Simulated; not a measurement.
# GaN with Ca replacing Ga — gradients around a point defect

Defect: Ca replacing Ga, cell charge -1, 48 atoms; a supercell of GaN (wurtzite type, P6_3mc) built from a COD entry, with the ions relaxed around the defect (PBE).

```
CELL_PARAMETERS angstrom
6.36000 0.00000 0.00000
-4.77000 8.26188 0.00000
0.00000 0.00000 10.33200
ATOMIC_POSITIONS crystal
Ca 0.16940 0.22960 0.00340
Ga 0.16620 0.22178 0.50119
Ga 0.16728 0.55703 0.00083
Ga 0.16467 0.55594 0.50192
Ga 0.17194 0.89196 0.00110
Ga 0.16622 0.88732 0.50220
Ga 0.66200 0.21634 0.99937
Ga 0.66741 0.22278 0.50290
Ga 0.67302 0.56106 0.00020
Ga 0.67046 0.55667 0.50195
Ga 0.65964 0.88549 0.99958
Ga 0.66387 0.88596 0.50235
Ga 0.33403 0.11035 0.25646
Ga 0.33513 0.10973 0.75050
Ga 0.33473 0.44528 0.25695
Ga 0.33744 0.44935 0.74864
Ga 0.33241 0.77680 0.25058
Ga 0.33158 0.77697 0.75384
Ga 0.83118 0.10936 0.25603
Ga 0.82777 0.10833 0.75048
Ga 0.83227 0.44278 0.24974
Ga 0.83331 0.44381 0.75299
Ga 0.83382 0.77792 0.25040
Ga 0.83432 0.77786 0.75321
N 0.16655 0.22192 0.21688
N 0.16644 0.22283 0.69152
N 0.16654 0.55406 0.19051
N 0.16370 0.55649 0.68844
N 0.16749 0.88926 0.19092
N 0.16533 0.88694 0.68878
N 0.66562 0.22026 0.19039
N 0.66849 0.22442 0.68845
N 0.66645 0.55517 0.19006
N 0.67220 0.55697 0.68869
N 0.66558 0.88795 0.18994
N 0.66332 0.88479 0.68922
N 0.33486 0.10932 0.44491
N 0.34484 0.10122 0.93246
N 0.33625 0.44757 0.44536
N 0.36012 0.47745 0.92987
N 0.33214 0.77678 0.43879
N 0.32528 0.77479 0.94118
N 0.82854 0.10827 0.44477
N 0.80019 0.09620 0.93236
N 0.83291 0.44375 0.43813
N 0.83199 0.44243 0.94161
N 0.83403 0.77795 0.43883
N 0.84101 0.78277 0.94110
```

Sites (sets of like atoms) are named by element and the number of their first atom in this list.

The defect sits at fractional position (0.1694, 0.2296, 0.0034).

Level of theory: DFT, PBE, plane waves and PAW (field gradients read without the response of the frozen cores, which leaves them typically 4 to 6 % off), scalar-relativistic, 420 eV cutoff, Γ-centred 4×3×3 k-points, Fermi–Dirac smearing 0.01 eV, cell charge -1.

C_Q = eQV_zz/h, which is 24.18 MHz for Q = 1 b and V_zz = 10²¹ V/m²; η = (V_xx − V_yy)/V_zz.

Moments used: Q(43Ca) = -40.80 mb; Q(14N) = 20.44 mb; Q(69Ga) = 171.0 mb.

Question: What gradients do the nuclei at and around the defect feel?

Answer: The run is not spin-polarised.

```json
{"site": "Ca", "atoms alike": "1", "distance (Å)": "0.00", "to the next image (Å)": "6.36", "V_zz (10²¹ V/m²)": "-0.93", "η": "0.94", "C_Q (MHz)": "0.915"}
{"site": "N38", "atoms alike": "1", "distance (Å)": "2.16", "to the next image (Å)": "4.81", "V_zz (10²¹ V/m²)": "-6.09", "η": "0.13", "C_Q (MHz)": "-3.01"}
{"site": "N44", "atoms alike": "1", "distance (Å)": "2.16", "to the next image (Å)": "4.83", "V_zz (10²¹ V/m²)": "-6.23", "η": "0.06", "C_Q (MHz)": "-3.08"}
{"site": "N40", "atoms alike": "1", "distance (Å)": "2.18", "to the next image (Å)": "6.45", "V_zz (10²¹ V/m²)": "-6.25", "η": "0.02", "C_Q (MHz)": "-3.09"}
{"site": "N25", "atoms alike": "1", "distance (Å)": "2.21", "to the next image (Å)": "6.71", "V_zz (10²¹ V/m²)": "-6.09", "η": "0.03", "C_Q (MHz)": "-3.01"}
{"site": "Ga3", "atoms alike": "1", "distance (Å)": "3.13", "to the next image (Å)": "5.50", "V_zz (10²¹ V/m²)": "3.61", "η": "0.36", "C_Q (MHz)": "14.9"}
{"site": "Ga7", "atoms alike": "1", "distance (Å)": "3.17", "to the next image (Å)": "3.20", "V_zz (10²¹ V/m²)": "5.17", "η": "0.14", "C_Q (MHz)": "21.4"}
{"site": "Ga15", "atoms alike": "1", "distance (Å)": "3.17", "to the next image (Å)": "7.09", "V_zz (10²¹ V/m²)": "-2.75", "η": "0.50", "C_Q (MHz)": "-11.4"}
{"site": "Ga9", "atoms alike": "1", "distance (Å)": "3.18", "to the next image (Å)": "5.47", "V_zz (10²¹ V/m²)": "3.28", "η": "0.84", "C_Q (MHz)": "13.6"}
{"site": "Ga6", "atoms alike": "1", "distance (Å)": "6.10", "to the next image (Å)": "6.12", "V_zz (10²¹ V/m²)": "0.75", "η": "0.30", "C_Q (MHz)": "3.11"}
{"site": "N41", "atoms alike": "1", "distance (Å)": "6.57", "to the next image (Å)": "6.65", "V_zz (10²¹ V/m²)": "-0.14", "η": "0.76", "C_Q (MHz)": "-0.068"}
```

The nearest sites are listed, then the nearest (where missing) and the farthest of each element: 11 of 48 sites, with |V_zz| up to 3.53 on the others.

In the pure host the sites of Ga and N aren't cubic and carry a gradient already, which isn't given here, so their values aren't the defect's effect alone.

The impurity has 4 N at 2.16–2.21 Å; also 1 N at 3.22 Å.

The defect repeats with the cell of 48 atoms, so it feels its images. Ga7, Ga6 and N41 lie about as near to a second image as to the first, so V_zz and η there (zeros too) aren't those beside a lone defect. The shape of the repeated cell lowers the symmetry of the defect's site from 3m to 1, so η and the spread among like neighbours partly reflect the cell. A uniform background compensates the cell's charge. The cell keeps the host's lattice, and with the defect in it the PBE pressure is 10 GPa (in a charged cell this depends on the convention for the mean potential). Where η is near 1 the sign of V_zz means little.

Run time: the run behind this (48 atoms in its input) needed 6.9 min of wall time on 4 threads of Intel Xeon Platinum 8259CL (Skylake/Cascade Lake), with a peak memory of 4.7 GiB. Launch command: `dft run input.yaml --threads 4 --pin off --max-ram 8192MiB --backend cpu --events-out ev --progress --plain --runs-dir out`. The machine was shared with other jobs. The program was a development build.
